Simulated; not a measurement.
## Gradients around a point defect in SiC with Sb replacing Si

Defect: Sb replacing Si, cell charge +1, 48 atoms; a supercell of SiC (wurtzite type, P6_3mc) built from a COD entry, with the ions relaxed around the defect (PBE).

```
CELL_PARAMETERS angstrom
6.15200 0.00000 0.00000
-4.61400 7.99168 0.00000
0.00000 0.00000 10.09600
ATOMIC_POSITIONS crystal
Sb 0.16720 0.22294 0.00334
Si 0.16674 0.22234 0.50313
Si 0.16497 0.55886 0.00269
Si 0.16556 0.55623 0.50200
Si 0.16738 0.88524 0.00274
Si 0.16599 0.88753 0.50199
Si 0.66655 0.22215 0.00293
Si 0.66756 0.22338 0.50241
Si 0.67528 0.56137 0.00261
Si 0.66917 0.55670 0.50220
Si 0.65879 0.88306 0.00265
Si 0.66494 0.88705 0.50217
Si 0.33590 0.10863 0.25772
Si 0.33546 0.10931 0.74659
Si 0.33704 0.44917 0.25767
Si 0.33653 0.44859 0.74675
Si 0.33298 0.77748 0.25253
Si 0.33197 0.77691 0.75107
Si 0.82691 0.10844 0.25765
Si 0.82822 0.10895 0.74668
Si 0.83341 0.44472 0.25267
Si 0.83343 0.44464 0.75152
Si 0.83365 0.77803 0.25259
Si 0.83441 0.77833 0.75141
C 0.16680 0.22241 0.20791
C 0.16677 0.22244 0.69236
C 0.16661 0.55499 0.18999
C 0.16502 0.55596 0.68891
C 0.16707 0.88939 0.19004
C 0.16604 0.88763 0.68888
C 0.66633 0.22175 0.19039
C 0.66782 0.22368 0.68853
C 0.66630 0.55548 0.18994
C 0.66953 0.55672 0.68933
C 0.66679 0.88909 0.18999
C 0.66481 0.88688 0.68927
C 0.33400 0.11050 0.44313
C 0.34529 0.10167 0.93375
C 0.33455 0.44585 0.44331
C 0.34886 0.46448 0.93402
C 0.33295 0.77750 0.43938
C 0.33004 0.77578 0.93914
C 0.83153 0.11020 0.44318
C 0.80639 0.10060 0.93391
C 0.83320 0.44445 0.43943
C 0.83212 0.44337 0.94021
C 0.83372 0.77807 0.43952
C 0.83744 0.78107 0.93976
```

Sites (sets of like atoms) are named by element and the number of their first atom in this list.

The defect sits at fractional position (0.1672, 0.2229, 0.0033).

The numbers come from a DFT calculation (PBE, plane waves and PAW, scalar-relativistic, 420 eV cutoff, Γ-centred 4×3×2 k-points, Fermi–Dirac smearing 0.01 eV, cell charge +1).

Conventions: |V_zz| ≥ |V_yy| ≥ |V_xx|, η = (V_xx − V_yy)/V_zz, C_Q = eQV_zz/h.

Moments used: Q(121Sb) = -543.0 mb. A dash for C_Q marks nuclei without such a moment.

The last gradient column comes from a run on the pure host: its own cell of 4 atoms at the same lattice, PBE, 12×12×7 k-points, ions relaxed with PBE. Small differences can come from the two k-meshes. Its pressure is 3 GPa.

Task: What gradients do the nuclei at and around the defect feel?

Result: The run is not spin-polarised.

```
site  atoms alike  distance (Å)  V_zz (10²¹ V/m²)     η  C_Q (MHz)  V_zz (η) in the pure host
  Sb            1          0.00              1.61  0.16      -21.1             Si 0.34 (0.00)
 C38            1          2.04              1.92  0.17          –                0.20 (0.00)
 C44            1          2.05              1.92  0.12          –                0.20 (0.00)
 C40            1          2.05              1.99  0.08          –                0.20 (0.00)
 C25            1          2.07              2.17  0.01          –                0.20 (0.00)
 Si7            1          3.08             -0.84  0.31          –                0.34 (0.00)
 Si3            1          3.11             -1.01  0.28          –                0.34 (0.00)
 Si5            1          3.12             -0.85  0.60          –                0.34 (0.00)
 Si9            1          3.12             -0.78  0.43          –                0.34 (0.00)
Si11            1          3.13             -0.80  0.82          –                0.34 (0.00)
 C26            1          3.14              0.22  0.29          –                0.20 (0.00)
Si15            1          3.14              0.87  0.99          –                0.34 (0.00)
Si12            1          5.91              0.31  0.70          –                0.34 (0.00)
 C41            1          6.43              0.23  0.17          –                0.20 (0.00)
```

The nearest sites are listed, then the nearest (where missing) and the farthest of each element: 14 of 48 sites, with |V_zz| up to 1.54 on the others.

Against the pure host, among the host's own atoms, the gradient tensor moves most on C40 at 2.05 Å, by 2.04 along its most changed direction (V_zz from 0.20 to 1.99, now along another axis); on C41, the farthest listed (6.43 Å), it moves by 0.04. On C38, C44, C40, Si7, Si3, Si5, Si9, Si11 and Si15 the largest value lies along another axis than in the host, so the two V_zz can't be compared directly.

The impurity has 4 C at 2.04–2.07 Å.

The defect repeats with the cell of 48 atoms, so it feels its images. Si7, Si12 and C41 lie about as near to a second image as to the first, so V_zz and η there (zeros too) aren't those beside a lone defect. The shape of the repeated cell lowers the symmetry of the defect's site from 3m to 1, so η and the spread among like neighbours partly reflect the cell. A uniform background compensates the cell's charge. Without spin–orbit coupling (the program notes it for Sb) the gradients can shift by some per cent, and by up to a factor of two, as the program warns. With these PAW files V_zz is typically within 2 to 3 % of all-electron values, but misses above 10 % occur on Sb. The cell keeps the host's lattice, and with the defect in it the PBE pressure is 9 GPa (in a charged cell this depends on the convention for the mean potential). Where η is near 1 the sign of V_zz means little.

Time and hardware: of two timed runs behind this (inputs of 4 to 48 atoms), the shorter took 25 s of wall time and the longer 13 min, on one thread of Arm Neoverse N1 or Arm Neoverse V1. Launch command: `dft run input.yaml --threads 1 --pin off --max-ram 3072MiB --backend cpu --events-out ev --progress --plain --runs-dir out`. The machines were shared with other jobs. The program was a development build.
